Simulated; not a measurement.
# SrPb: the effect of functional

SrPb:

```
CELL_PARAMETERS angstrom
2.50900 -6.11500 0.00000
2.50900 6.11500 0.00000
0.00000 0.00000 4.64800
ATOMIC_POSITIONS crystal
Pb 0.42200 0.57800 0.25000
Pb 0.57800 0.42200 0.75000
Sr 0.13200 0.86800 0.25000
Sr 0.86800 0.13200 0.75000
```

Alike in all runs:

```yaml
Program: an electronic-structure code
Task: band structure
Potentials_or_basis: all-electron LAPW, scalar-relativistic
Cutoff: 209 eV (chosen from the basis error)
Basis_error_allowed: 0.002 eV/atom
k_mesh: 6 × 6 × 6
Occupations: fermi-dirac, width 0.05 eV
Spin: no spin polarisation
```

| functional | pressure (GPa) | largest force (eV/Å) |
| --- | --- | --- |
| PBEsol | 0.3 | 0.61 |
| LDA | -1.1 | 0.54 |
| r2SCAN | ? | ? |

Task: What does the run with functional r2SCAN give?

Result: Pressure 1.4 GPa; largest force 0.68 eV/Å.

Timing: 3 timed runs behind this (inputs of 4 atoms) needed 3 to 4 min of wall time each, on 2 threads of Intel Xeon at 2.5 GHz (Skylake/Cascade Lake). The hosts were shared, and the program was a development build.
